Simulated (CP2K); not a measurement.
# Cr (P6_3/mmc) in CP2K: reference runs

Reference runs on Cr: the cell as given.

All numbers are computed with CP2K 2026.2; they aren't measurements. Logs are shortened: lines on timing, memory, paths and dates and some standing lists are left out, and cuts for length are marked.

## (1) The crystal as given

Symmetry: P6_3/mmc, No. 194, hexagonal system. The conventional cell has a = 2.714 Å, b = 2.714 Å, c = 4.410 Å, α = 90.00°, β = 90.00°, γ = 120.00°. Around Cr (site symmetry -6m2) lie 12 Cr at 2.71 Å.

This isn't the form of Cr at room conditions, which is bcc.

## (2) Single point, PBEsol, collinear spin, ferromagnetic start

Input file cr_scf.inp:

```
&GLOBAL
  PROJECT cr_scf
  RUN_TYPE ENERGY_FORCE
  PRINT_LEVEL LOW
&END GLOBAL
&FORCE_EVAL
  METHOD QS
  STRESS_TENSOR ANALYTICAL
  &DFT
    BASIS_SET_FILE_NAME BASIS_MOLOPT_UCL
    POTENTIAL_FILE_NAME GTH_POTENTIALS
    UKS T
    MULTIPLICITY 7
    &MGRID
      CUTOFF 500
      REL_CUTOFF 60
      NGRIDS 4
    &END MGRID
    &QS
      METHOD GPW
      EPS_DEFAULT 1.0E-10
    &END QS
    &KPOINTS
      SCHEME MONKHORST-PACK 11 11 6
      GAMMA_CENTERED T
      SYMMETRY T
      SYMMETRY_BACKEND SPGLIB
    &END KPOINTS
    &SCF
      SCF_GUESS ATOMIC
      EPS_SCF 1.0E-6
      MAX_SCF 150
      ADDED_MOS 16 22
      CHOLESKY OFF
      EPS_EIGVAL 1.0E-7
      &DIAGONALIZATION ON
        ALGORITHM STANDARD
      &END DIAGONALIZATION
      &MIXING ON
        METHOD PULAY_MIXING
        ALPHA 0.4
        BETA 1.5
        NBUFFER 6
      &END MIXING
      &SMEAR ON
        METHOD FERMI_DIRAC
        ELECTRONIC_TEMPERATURE 580.23
      &END SMEAR
    &END SCF
    &XC
      &XC_FUNCTIONAL
        &PBE
          PARAMETRIZATION PBESOL
        &END PBE
      &END XC_FUNCTIONAL
    &END XC
    &PRINT
      &KPOINTS ON
      &END KPOINTS
      &MULLIKEN ON
      &END MULLIKEN
      &MO ON
        ENERGIES T
        OCCUPATION_NUMBERS T
        &EACH
          QS_SCF 0
        &END EACH
        ADD_LAST NUMERIC
      &END MO
      &LOWDIN ON
      &END LOWDIN
      &HIRSHFELD ON
        SHAPE_FUNCTION DENSITY
      &END HIRSHFELD
      &E_DENSITY_CUBE ON
        STRIDE 2
      &END E_DENSITY_CUBE
      &V_HARTREE_CUBE ON
        STRIDE 2
      &END V_HARTREE_CUBE
      &ELF_CUBE ON
        STRIDE 2
      &END ELF_CUBE
    &END PRINT
  &END DFT
  &SUBSYS
    &CELL
      A 2.7140000000 0.0000000000 0.0000000000
      B -1.3570000000 2.3503929459 0.0000000000
      C 0.0000000000 0.0000000000 4.4100000000
      PERIODIC XYZ
    &END CELL
    &COORD
      SCALED
      Cr  0.6666666667 0.3333333333 0.7500000000
      Cr  0.3333333333 0.6666666667 0.2500000000
    &END COORD
    &KIND Cr
      BASIS_SET TZVP-MOLOPT-SR-GTH-q14
      POTENTIAL GTH-PBE-q14
      MAGNETIZATION 3.0
    &END KIND
    &PRINT
      &ATOMIC_COORDINATES ON
      &END ATOMIC_COORDINATES
      &CELL ON
      &END CELL
      &SYMMETRY ON
      &END SYMMETRY
    &END PRINT
  &END SUBSYS
  &PRINT
    &FORCES ON
    &END FORCES
    &STRESS_TENSOR ON
    &END STRESS_TENSOR
  &END PRINT
&END FORCE_EVAL
```

Potentials or basis: GTH_POTENTIALS Cr GTH-PBE-q14; TZVP-MOLOPT-SR-GTH basis.

Command:

```bash
$ OMP_NUM_THREADS=1 cp2k.psmp -i cr_scf.inp -o cr_scf.out
```

cr_scf.out:

```text

 CP2K| version string:                                       CP2K version 2026.2
 CP2K| Input file name                                                cr_scf.inp

 GLOBAL| Force Environment number                                              1
 GLOBAL| Basis set file name                                    BASIS_MOLOPT_UCL
 GLOBAL| Potential file name                                      GTH_POTENTIALS
 GLOBAL| MM Potential file name                                     MM_POTENTIAL
 GLOBAL| Coordinate file name                                      __STD_INPUT__
 GLOBAL| Method name                                                        CP2K
 GLOBAL| Project name                                                     cr_scf
 GLOBAL| Run type                                                   ENERGY_FORCE
 GLOBAL| FFT library                                                       FFTW3
[... 8 lines left out ...]
 GLOBAL| CPU model name                                                  UNKNOWN

 CELL| Volume [angstrom^3]:                                            28.131242
 CELL| Vector a [angstrom]:       2.714     0.000     0.000   |a| =     2.714000
 CELL| Vector b [angstrom]:      -1.357     2.350     0.000   |b| =     2.714000
 CELL| Vector c [angstrom]:       0.000     0.000     4.410   |c| =     4.410000
 CELL| Angle (b,c), alpha [degree]:                                    90.000000
 CELL| Angle (a,c), beta  [degree]:                                    90.000000
 CELL| Angle (a,b), gamma [degree]:                                   120.000000
 CELL| Numerically orthorhombic:                                              NO
 CELL| Periodicity                                                           XYZ

 CELL_REF| Volume [angstrom^3]:                                        28.131242
 CELL_REF| Vector a [angstrom     2.714     0.000     0.000   |a| =     2.714000
 CELL_REF| Vector b [angstrom    -1.357     2.350     0.000   |b| =     2.714000
 CELL_REF| Vector c [angstrom     0.000     0.000     4.410   |c| =     4.410000
 CELL_REF| Angle (b,c), alpha [degree]:                                90.000000
 CELL_REF| Angle (a,c), beta  [degree]:                                90.000000
 CELL_REF| Angle (a,b), gamma [degree]:                               120.000000
 CELL_REF| Numerically orthorhombic:                                          NO
 CELL_REF| Periodicity                                                       XYZ
[... 9 lines left out ...]
 TOTAL NUMBERS AND MAXIMUM NUMBERS

  Total number of            - Atomic kinds:                                   1
                             - Atoms:                                          2
                             - Shell sets:                                     2
                             - Shells:                                        22
                             - Primitive Cartesian functions:                 12
                             - Cartesian basis functions:                     82
                             - Spherical basis functions:                     70

  Maximum angular momentum of- Orbital basis functions:                        3
                             - Local part of the GTH pseudopotential:          2
                             - Non-local part of the GTH pseudopotential:      3

 MODULE QUICKSTEP: ATOMIC COORDINATES IN ANGSTROM

   Atom Kind Element         X             Y             Z       Z(eff)     Mass
      1    1 Cr   24      1.357000      0.783464      3.307500  14.0000  51.9961
      2    1 Cr   24     -0.000000      1.566929      1.102500  14.0000  51.9961

 Crystal Symmetry Information
       International Symbol:                                            P6_3/mmc
       Point Group Symbol:                                                 6/mmm
       Schoenflies Symbol:                                                 D6h^4
       Number of Symmetry Operations:                                         24

 SCF PARAMETERS         Density guess:                                    ATOMIC
                        --------------------------------------------------------
                        max_scf:                                             150
                        max_scf_history:                                       0
                        max_diis:                                              4
[... 5 lines left out ...]
                        --------------------------------------------------------
                        level_shift [a.u.]:                             0.000000
                        added MOs                                        16   22
                        --------------------------------------------------------
                        Mixing method:                              PULAY_MIXING
                                                charge density mixing in g-space
                        --------------------------------------------------------
[... 9 lines left out ...]
 *******************************************************************************
 BRILLOUIN| K-point scheme                                        Monkhorst-Pack
 BRILLOUIN| K-Point grid                                            11   11    6
[... 83 lines left out ...]
    12 Pulay/Diag. 0.40E+00    8.8     0.00135704      -173.4020335471 -1.63E-02
    13 Pulay/Diag. 0.40E+00    8.7     0.00019904      -173.3842451899  1.78E-02
    14 Pulay/Diag. 0.40E+00    8.8     0.00018286      -173.3818604226  2.38E-03
    15 Pulay/Diag. 0.40E+00    8.8     0.00002018      -173.3846376044 -2.78E-03
    16 Pulay/Diag. 0.40E+00    8.8     0.00003007      -173.3838305206  8.07E-04
    17 Pulay/Diag. 0.40E+00    8.8     0.00001373      -173.3842928224 -4.62E-04
    18 Pulay/Diag. 0.40E+00    8.8     0.00000923      -173.3842704905  2.23E-05
    19 Pulay/Diag. 0.40E+00    8.8     0.00000663      -173.3842935150 -2.30E-05
    20 Pulay/Diag. 0.40E+00    8.8     0.00000058      -173.3842862606  7.25E-06

  *** SCF run converged in    20 steps ***

  Electronic density on regular grids:        -27.9999999907        0.0000000093
  Core density on regular grids:               27.9999999991       -0.0000000009
  Total charge density on r-space grids:        0.0000000084
  Total charge density g-space grids:           0.0000000084

  Overlap energy of the core charge distribution:               0.00000000000000
  Self energy of the core charge distribution:               -298.86799560908173
  Core Hamiltonian energy:                                     80.05145609391469
  Hartree energy:                                              65.09223585144852
  Exchange-correlation energy:                                -19.65879995839805
  Electronic entropic energy:                                  -0.00118263540270
  Fermi energy:                                                 0.43455138476893

  Total energy:                                              -173.38428626064365
  Total energy (extrapolated to T->0):                       -173.38369494294230

 MO| ALPHA EIGENVALUES AND OCCUPATION NUMBERS FOR K POINT 1
 MO|
 MO|  Index      Eigenvalue [a.u.]        Eigenvalue [eV]             Occupation
 MO|      1              -2.303241             -62.674364               1.000000
 MO|      2              -2.302791             -62.662122               1.000000
 MO|      3              -1.162550             -31.634586               1.000000
 MO|      4              -1.160996             -31.592305               1.000000
 MO|      5              -1.152509             -31.361375               1.000000
 MO|      6              -1.150271             -31.300458               1.000000
[... 220 lines left out ...]
 MO|     32               1.723148              46.889246               0.000000
 MO|     33               1.783766              48.538749               0.000000
 MO| Sum:                                                              12.391732
 MO| E(Fermi):            0.434551 a.u.         11.824745 eV
 MO| Band gap:            0.045334 a.u.          1.233602 eV

 MO| ALPHA EIGENVALUES AND OCCUPATION NUMBERS FOR K POINT 4
 MO|
 MO|  Index      Eigenvalue [a.u.]        Eigenvalue [eV]             Occupation
 MO|      1              -2.303016             -62.668245               1.000000
 MO|      2              -2.303015             -62.668236               1.000000
 MO|      3              -1.162221             -31.625632               1.000000
 MO|      4              -1.162220             -31.625626               1.000000
 MO|      5              -1.151405             -31.331322               1.000000
 MO|      6              -1.151405             -31.331315               1.000000
[... 298 lines left out ...]
 MO|     32               1.714203              46.645847               0.000000
 MO|     33               1.759271              47.872186               0.000000
 MO| Sum:                                                              13.102540
 MO| E(Fermi):            0.434551 a.u.         11.824745 eV
 MO| Band gap:            0.028972 a.u.          0.788380 eV

 [... the levels of further k-points ...]

  Integrated spin density:                                          2.3471472246
  Integrated absolute spin density:                                 2.3475269270

 The sum of alpha and beta density is written in Cube    file format to the file:

 cr_scf-ELECTRON_DENSITY-1_0.cube

 The spin density is written in Cube    file format to the file:

 cr_scf-SPIN_DENSITY-1_0.cube

 !-----------------------------------------------------------------------------!
                     Mulliken Population Analysis

 #  Atom  Element  Kind  Atomic population (alpha,beta) Net charge  Spin moment
       1     Cr       1         7.586792     6.413208     0.000000     1.173584
       2     Cr       1         7.586782     6.413218    -0.000000     1.173563
 # Total charge and spin       15.173574    12.826426    -0.000000     2.347147

 !-----------------------------------------------------------------------------!

 !-----------------------------------------------------------------------------!
                           Hirshfeld Charges

  #Atom  Element  Kind  Ref Charge     Population       Spin moment  Net charge
      1       Cr     1      14.000    7.587   6.413            1.174     -0.000
      2       Cr     1      14.000    7.587   6.413            1.174     -0.000

  Total Charge                                                           -0.000
 !-----------------------------------------------------------------------------!

 LOWDIN POPULATION ANALYSIS

 #  Atom  Element  Kind  Atomic population (alpha,beta) Net charge  Spin moment
       1     Cr       1         7.586792     6.413208     0.000000     1.173583
       2     Cr       1         7.586782     6.413218    -0.000000     1.173564
 # Total charge and spin       15.173574    12.826426    -0.000000     2.347147

               ----- ELF is computed on the real space grid -----

 ELF is written in Cube    file format to the file:

 cr_scf-ELF_S1-1_0.cube

 ELF is written in Cube    file format to the file:

 cr_scf-ELF_S2-1_0.cube

 ENERGY| Total FORCE_EVAL ( QS ) energy [hartree]           -173.384295630572922

 FORCES| Atomic forces [hartree/bohr]
 FORCES|   Atom     x               y               z               |f|
 FORCES|      1 -1.87462627E-06  1.08528043E-06 -6.27765174E-09   2.16612480E-06
 FORCES|      2  1.87462898E-06 -1.08528197E-06  6.27766604E-09   2.16612792E-06
 FORCES| Sum     2.71573190E-12 -1.53843445E-12  1.43049554E-14
 FORCES| Total atomic force                                       3.12124734E-12

 STRESS| Analytical stress tensor [bar]
 STRESS|                        x                   y                   z
 STRESS|      x       -3.04091150559E+05   2.93015343186E+00  -2.55424618913E-08
 STRESS|      y        2.93015343186E+00  -3.04087718197E+05   2.41248043298E-08
 STRESS|      z       -2.55424618913E-08   2.41248043298E-08  -2.89245783092E+05
 STRESS| 1/3 Trace                                            -2.99141550616E+05
 STRESS| Determinant                                          -2.67466686586E+16

 STRESS| Eigenvectors and eigenvalues of the analytical stress tensor [bar]
 STRESS|                        1                   2                   3
 STRESS| Eigenvalues  -3.04092830122E+05  -3.04086038634E+05  -2.89245783092E+05
 STRESS|      x           0.867580470316      0.497296820345     -0.000000000002
 STRESS|      y          -0.497296820345      0.867580470316      0.000000000002
 STRESS|      z           0.000000000002     -0.000000000001      1.000000000000
```

Wall time 3.5 min (1 thread of Arm Neoverse V2, shared host); peak memory 0.42 GiB.

Results:

| Item | Value |
| --- | --- |
| Free energy | -4718.0266 eV |
| Pressure | -29.9 GPa |
| Net moment | 2.35 μB per cell |
| Absolute moment | 2.35 μB per cell |
| Site moments | Cr +1.17 μB |

Caveat: the pressure on the cell as given is tens of GPa; the potentials were made for another functional, which shifts forces and pressure; the basis of atomic orbitals isn't converged, which shifts pressures, moduli and gaps.
